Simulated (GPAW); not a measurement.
Crystal: Ta.

```
Ta
1.0
    -1.65128    1.65128    1.65128
     1.65128   -1.65128    1.65128
     1.65128    1.65128   -1.65128
Ta
1
Direct
  0.00000 0.00000 0.00000
```

- Program: GPAW 26.7.0
- Task: relaxation of cell and atoms
- Functional: PBEsol
- Dispersion: D4
- Potentials or basis: PAW data sets generated in the run's folder for this functional
- Cutoff: 600 eV
- Basis: pw
- k mesh: 11 × 11 × 11
- Occupations: fermi-dirac, width 0.05 eV
- Spin: no spin polarisation

At the start: pressure -5.6 GPa; volume 18.01 Å³/atom.

Q: How do energy, volume and symmetry change on relaxing?

A: Over 3 steps the energy falls by 9.4 meV/atom and the volume is 17.52 Å³/atom (-2.7 %); space group Im-3m (No. 229, to 0.05 Å).

The path:
| step | energy change (eV) | largest force (eV/Å) | pressure (GPa) | volume (Å³) |
| --- | --- | --- | --- | --- |
| 1 | 0.0000 | 0.0000 | -5.61 | 18.01 |
| 2 | -0.0094 | 0.0000 | -0.13 | 17.53 |
| 3 | -0.0094 | 0.0000 | 0.00 | 17.52 |

Final structure:
```
CELL_PARAMETERS angstrom
-1.63614 1.63614 1.63614
1.63614 -1.63614 1.63614
1.63614 1.63614 -1.63614
ATOMIC_POSITIONS crystal
Ta 0.00000 0.00000 0.00000
```

Caveat: the real-space grid changes only in steps as the cell moves; pairwise dispersion overbinds metals, which lowers pressure and volume.

Timing: the PBEsol+D4 cell relaxation behind this needed 39 s (wall time) on one thread of Arm Neoverse V1. The host was shared with other jobs, which can slow a run.
